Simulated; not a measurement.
**All-electron card of PaO2**

```
Pa O
1.0
     0.00000    2.75250    2.75250
     2.75250    0.00000    2.75250
     2.75250    2.75250    0.00000
Pa O
1 2
Direct
  0.00000 0.00000 0.00000
  0.25000 0.25000 0.25000
  0.75000 0.75000 0.75000
```

Atoms are numbered in the order listed.

The geometry is COD entry 9009026, unchecked; take it as a test cell.

Where the f shell is localised, expect the real compound to differ from this run without U.

Spin–orbit coupling is left out, though it moves levels of the heavy atoms by tenths of an eV or more.

Methods: DFT, PBE, all-electron LAPW, scalar-relativistic; DFT, PBE, PAW with the program's default frozen-core files, scalar-relativistic.

For LAPW: a Γ-centred 8×8×8 k mesh, Fermi–Dirac smearing of 0.02 eV, basis error target 0.5 meV/atom, no spin polarisation. PAW takes a cutoff of 420 eV at this cell. The runs share mesh, smearing and spin set-up. Values come from LAPW unless marked.

* Pressure at this cell: -5.26 GPa
* Band gap: none: with an odd electron count and no spin polarisation the bands can't all be full, a metal in this set-up (spin order or a larger cell could open a gap)
* Density of states at the Fermi level (0.2 eV bin): 3.56 states/eV per cell
* Löwdin charges (with 0.05 e of the cell spilling out of the atomic basis, so their sizes and signs hang on that basis): Pa1 0.85, O2 -0.40 e
* Bader charges (from the PAW run): Pa1 +2.60, O2 -1.30 e
* Volume per atom: 13.90 Å³

Run times: of two timed runs behind this (inputs of 3 atoms), the shorter took 14 s of wall time and the longer 16 s, on one thread (processor not recorded). The program was a development build.
